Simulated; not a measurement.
# BaO (Fm-3m): convergence with n extra bands

Aim: find how far n extra bands must go before the results for BaO settle, at r2SCAN. This setting moves, with any that are tied to it; all else stays.

Everything below comes from runs of the program. Logs are shortened: lines on timing, memory, paths and dates and some standing lists are left out, and cuts for length are marked.

## (1) The crystal as given

It takes space group Fm-3m (No. 225, cubic). Conventional cell: a = 5.500 Å, b = 5.500 Å, c = 5.500 Å, α = 90.00°, β = 90.00°, γ = 90.00°. Ba (site symmetry m-3m) is surrounded by 6 O at 2.75 Å. Around O (site symmetry m-3m) lie 6 Ba at 2.75 Å.

## (2) With n extra bands 1

input.yaml reads:

```yaml
crystal:
  lattice:
    - [0.0, 2.75, 2.75]
    - [2.75, 0.0, 2.75]
    - [2.75, 2.75, 0.0]
  atoms:
    - { symbol: Ba, position: [0.0, 0.0, 0.0] }
    - { symbol: O, position: [0.5, 0.5, 0.5] }
hamiltonian:
  xc: r2scan
  pseudopotentials: { kind: paw }
kpoints:
  mp_grid: { grid: [7, 7, 7] }
scf:
  occupations: { method: methfessel_paxton, width: 0.1 }
  n_extra_bands: 1
output:
  forces: true
  stress: true
  eigenvalues: true
```

Potentials or basis: built-in PAW.

Run with:

```
$ dft run input.yaml --threads 2 --pin off --max-ram 5632MiB --backend cpu --events-out ev --progress --plain --runs-dir out
```

What it wrote:

```text
Warning: RAYON_NUM_THREADS=2 ignored (pool sized by the plan → 2); use --threads N
scf.n_extra_bands = 1 over 8 filled bands (N_el = 16.0): the run solves 9 bands
Engine: dft, aarch64-unknown-linux-gnu
Pseudopotentials: kind: paw
Pseudopotential: Ba, paw, valence charge 10, recommended cutoff 500 eV (meta_gga), Ba.paw
Pseudopotential: O, paw, valence charge 6, recommended cutoff 500 eV (meta_gga), O.paw
Functional definition: r2SCAN
  parameter k0 = 0.174
  parameter k1 = 0.065
  parameter a1 = 4.9479
  exchange = r2scan_x(k0 = k0, k1 = k1, a1 = a1)
  correlation = r2scan_c
Crystal: 2 atoms, lattice volume = 41.594 Å³
Basis set: ecut = 500 eV, 1067 PW (Γ), exchange–correlation on 120×120×120 points (64 copies of the dense FFT grid, shifted against one another)
Bands: 9, of which v1, the nominal top of the filled ones, is band 8 counted from 1 (7 counted from 0)
Symmetry: 48 space group operations
Space group: Fm-3m (ITA 225), of the structure as read, at distance tolerance 3.5e-5 Å
k-points: 20 of 343
Non-local potential: Ba, projectors of the file, l = 0: 3, l = 1: 2, l = 2: 2, l = 3: 2
Non-local potential: O, projectors of the file, l = 0: 2, l = 1: 2, l = 2: 1
PAW form: soft (Blöchl's): semilocal exchange-correlation on the pseudo side does not see the compensation charge
PAW frozen core: Ba, regenerated for the run's functional (the file was generated under x = pbe(κ = 0.804, μ = 0.2195149727645171), c = pbe(β = 0.06672455060314922))
PAW frozen core: O, regenerated for the run's functional (the file was generated under x = pbe(κ = 0.804, μ = 0.2195149727645171), c = pbe(β = 0.06672455060314922))
PAW one-centre angular grid: Ba, 302 points (default); XC on 160 Gauss nodes
PAW one-centre angular grid: O, 302 points (default); XC on 160 Gauss nodes
Initial density: superposition of atomic densities (neutral atoms: chi_scale 0, normalization atom), corrected by the library's trained network
Initial wavefunctions: pseudopotential atomic-orbital guess
Functional: x = r2scan, c = r2scan; τ floored in thin density (d = 2e-4 eV/Å³)
SCF iter   1: F=—  HF=-6535.866937 eV  |F-HF|=—  |Δ(HF+E_count)|=         —  Δρ=9.29e-3  dr2=5.38e-2  dr2_τ=5.00e-2  ethr=1.77e-3  ⟨swp⟩=5.8  Hψ=1410  notcnv=0
preconditioner: auto → none  [insulator: Δε(μ)=2.661 eV  Ē_g=11.961 eV  σ=0.100 eV  W_gap=1.00  n_scr=14 (ndim 8)  ℏωp=21.5 eV  f_vac=0.000  D(μ)=-0.00/eV (n_scr^D=0)  ε∞_Penn≈4.2]
SCF iter   2: F=—  HF=-6535.963018 eV  |F-HF|=—  |Δ(HF+E_count)|=   9.61e-2  S|Δr|=    0.00e0  Δρ=1.06e-2  dr2=3.33e-2  dr2_τ=6.25e-3  ethr=3.36e-4  ⟨swp⟩=2.1  Hψ=502  notcnv=0
SCF iter   3: F=—  HF=-6535.956234 eV  |F-HF|=—  |Δ(HF+E_count)|=   6.78e-3  S|Δr|=    0.00e0  Δρ=2.15e-3  dr2=1.53e-3  dr2_τ=1.45e-4  ethr=2.08e-4  ⟨swp⟩=2.0  Hψ=306  notcnv=0
SCF iter   4: F=—  HF=-6535.956079 eV  |F-HF|=—  |Δ(HF+E_count)|=   1.55e-4  S|Δr|=    0.00e0  Δρ=7.47e-4  dr2=1.03e-4  dr2_τ=1.86e-5  ethr=9.59e-6  ⟨swp⟩=2.2  Hψ=301  notcnv=0
SCF iter   5: F=—  HF=-6535.956080 eV  |F-HF|=—  |Δ(HF+E_count)|=   5.76e-7  S|Δr|=    0.00e0  Δρ=1.13e-4  dr2=2.73e-6  dr2_τ=4.01e-7  ethr=6.47e-7  ⟨swp⟩=2.0  Hψ=240  notcnv=0
SCF iter   6: F=—  HF=-6535.956079 eV  |F-HF|=—  |Δ(HF+E_count)|=   7.83e-7  S|Δr|=    0.00e0  Δρ=2.77e-5  dr2=3.10e-7  dr2_τ=1.55e-8  ethr=1.71e-8  ⟨swp⟩=2.8  Hψ=357  notcnv=0
SCF iter   7: F=-6535.956079 eV  HF=-6535.956079 eV  |F-HF|=2.12e-9  |Δ(HF+E_count)|=   5.97e-8  S|Δr|=    0.00e0  Δρ=3.30e-6  dr2=3.15e-9  dr2_τ=5.71e-10  ethr=6.25e-10  ⟨swp⟩=4.7  Hψ=896  notcnv=0
SCF 1 converged in 7 iterations: F = -6535.956079 eV  dr2 = 3.15e-9
SCF converged after 7 iterations
Stability not checked: this state was not tested for a lower state beside it, because cold or Methfessel-Paxton smearing, or corrected tetrahedra, fill the levels in a way that the test cannot read (fill_not_monotonic; see scf.lower_state_search)
Free energy (F): -6535.956079 eV
Harris-Foulkes:  -6535.956079 eV  (|F-HF|=2.12e-9)
Internal energy: -6535.956079 eV  (E = F + TS)
E sigma→0 (E₀):  -6535.956079 eV
Fermi energy:    9.810125 eV
Step filling:    the computed levels leave a gap of 2.4356 eV = 24.4 smearing widths at the electron count; against every level under it full and every level over it empty, smearing changes F+E_penalty+E_count by +5.43e-65 meV and its σ→0 estimate by -3.98e-63 meV
--- Per-component energies (eV) ---
  E_band       = -19.830162
  E_kinetic    = 346.903713
  E_local      = -553.581829  (includes V_loc(G=0)·N_el)
  E_nonlocal   = 103.265716
  E_hartree    = 198.758754
  E_xc         = -232.780478
  E_vxc        = -256.655480  (∫ρ·V_xc dr)
  E_paw        = -5411.126475  (= ΣΔE_a)
  E_vpaw       = -71.586752  (= ΣTr[D̂ρ^β])
  E_aug_tail   = 0.001035  (compensation charges beyond the density's cutoff)
  E_vtau       = 14.304809  (kinetic-family band-sum trace: ∫τ·v_τ [+ j·A + Jᵃ·Aᵃ] dr)
  E_ewald      = -987.434990
  E_core_change = 0.038475  (= ΣΔE_core)
  E_smearing   = 0.000000  (= −TS)
  E_closure    = -0.000000  (closes the sum)
  Σ components = -6535.956079   (vs F -6535.956079, Δ=0.00e0)
--- Forces (eV/Å), atoms counted from 1 ---
  atom   1  Ba    -0.00000000    -0.00000000    -0.00000000
  atom   2  O      0.00000000    -0.00000000     0.00000000
  max |Σ_I F_I| component: 2.62e-29 eV/Å
--- Stress (GPa, compression-positive) ---
        1.914045       0.000000      -0.000000
       -0.000000       1.914045       0.000000
        0.000000       0.000000       1.914045
  P = ⅓ Tr σ = 1.9140 GPa (19.140 kbar)
--- Band table (eV; the first three rows and the last of 20) ---
  k-point 0: bands = ["-17.9322", "-7.4041", "-1.9907", "-1.9907", "-1.9907", "8.1066", "8.1066", "8.1066", "12.9395"]
  k-point 1: bands = ["-17.8781", "-7.5437", "-2.0514", "-2.0138", "-2.0138", "7.7426", "7.8746", "7.8746", "13.4568"]
  k-point 2: bands = ["-17.7521", "-7.8609", "-2.1781", "-2.0645", "-2.0645", "7.0989", "7.4151", "7.4151", "13.4683"]
  k-point 19: bands = ["-17.5540", "-7.8504", "-3.1915", "-2.8908", "-2.1255", "7.2193", "8.1333", "8.4231", "13.1352"]
```

Wall time 1.1 s (2 threads of Arm Neoverse V2, shared host); peak memory 0.39 GiB.

What came out:

```yaml
Free_energy: -6535.9561 eV
Pressure: 1.9 GPa
Band_gap_on_the_k_mesh: 2.44 eV, indirect (least direct gap 2.62 eV)
```

## (3) With n extra bands 2

Edit input.yaml of step 2 so:

```diff
@@ -15,3 +15,3 @@
   occupations: { method: methfessel_paxton, width: 0.1 }
-  n_extra_bands: 1
+  n_extra_bands: 2
 output:
```

Potentials or basis: built-in PAW.

Run with:

```
$ dft run input.yaml --threads 2 --pin off --max-ram 5632MiB --backend cpu --events-out ev --progress --plain --runs-dir out
```

It took 1.1 s on 2 threads of Arm Neoverse V2, shared host; peak memory 0.39 GiB.

Results:

| Quantity | Value |
| --- | --- |
| Free energy | -6535.9561 eV |
| Pressure | 1.9 GPa |
| Band gap on the k mesh | 2.44 eV, indirect (least direct gap 2.62 eV) |

## (4) With n extra bands 4

Edit input.yaml of step 3 so:

```diff
@@ -15,3 +15,3 @@
   occupations: { method: methfessel_paxton, width: 0.1 }
-  n_extra_bands: 2
+  n_extra_bands: 4
 output:
```

Run with:

```
$ dft run input.yaml --threads 2 --pin off --max-ram 5632MiB --backend cpu --events-out ev --progress --plain --runs-dir out
```

Wall time 1.2 s (2 threads of Arm Neoverse V2, shared host); peak memory 0.39 GiB.

What came out:

- Free energy: -6535.9561 eV
- Pressure: 1.9 GPa
- Band gap on the k mesh: 2.44 eV, indirect (least direct gap 2.62 eV)

## (5) With n extra bands 8

Edit input.yaml of step 4 so:

```diff
@@ -15,3 +15,3 @@
   occupations: { method: methfessel_paxton, width: 0.1 }
-  n_extra_bands: 4
+  n_extra_bands: 8
 output:
```

Run with:

```
$ dft run input.yaml --threads 2 --pin off --max-ram 5632MiB --backend cpu --events-out ev --progress --plain --runs-dir out
```

Run time: 1.4 s. Hardware: 2 threads of Arm Neoverse V2, shared host; peak memory 0.4 GiB.

The run converged. Its results:

```yaml
Free_energy: -6535.9561 eV
Pressure: 1.9 GPa
Band_gap_on_the_k_mesh: 2.44 eV, indirect (least direct gap 2.62 eV)
```

## (6) With n extra bands 16

Edit input.yaml of step 5 so:

```diff
@@ -15,3 +15,3 @@
   occupations: { method: methfessel_paxton, width: 0.1 }
-  n_extra_bands: 8
+  n_extra_bands: 16
 output:
```

Potentials or basis: built-in PAW.

Run with:

```
$ dft run input.yaml --threads 2 --pin off --max-ram 5632MiB --backend cpu --events-out ev --progress --plain --runs-dir out
```

It took 1.4 s on 2 threads of Arm Neoverse V2, shared host; peak memory 0.4 GiB.

Results (log left out):

```yaml
Free_energy: -6535.9561 eV
Pressure: 1.9 GPa
Band_gap_on_the_k_mesh: 2.44 eV, indirect (least direct gap 2.62 eV)
```

## (7) With n extra bands 32

Edit input.yaml of step 6 so:

```diff
@@ -15,3 +15,3 @@
   occupations: { method: methfessel_paxton, width: 0.1 }
-  n_extra_bands: 16
+  n_extra_bands: 32
 output:
```

Run with:

```
$ dft run input.yaml --threads 2 --pin off --max-ram 5632MiB --backend cpu --events-out ev --progress --plain --runs-dir out
```

Run time: 1.8 s. Hardware: 2 threads of Arm Neoverse V2, shared host; peak memory 0.41 GiB.

The run converged. Its results:

| Quantity | Value |
| --- | --- |
| Free energy | -6535.9561 eV |
| Pressure | 1.9 GPa |
| Band gap on the k mesh | 2.44 eV, indirect (least direct gap 2.62 eV) |

## (8) Summary

| n extra bands | energy less the tightest run, at zero smearing (meV/atom) | SCF cycles | CPU time (s) | peak memory (GiB) |
| --- | --- | --- | --- | --- |
| 1 | 0.00 | 7 | 1.9 | 0.39 |
| 2 | 0.00 | 7 | 2 | 0.39 |
| 4 | 0.00 | 7 | 2.1 | 0.39 |
| 8 | 0.00 | 7 | 2.5 | 0.4 |
| 16 | 0.00 | 7 | 2.6 | 0.4 |
| 32 | 0.00 | 7 | 3.3 | 0.41 |

Against the tightest run, the energy stays within 1 meV/atom from 1 on. The tightest run that finished is the yardstick and may itself not be fully converged.

Caveats: odd divisions of the mesh miss points on the zone boundary, where band edges often lie, so the gap on the mesh can be too wide; spin-orbit coupling is left out, which moves the levels of the heavy elements; the PAW data sets come from PBE, with cores solved anew for the run's functional, which leaves a small shift of forces and pressure.
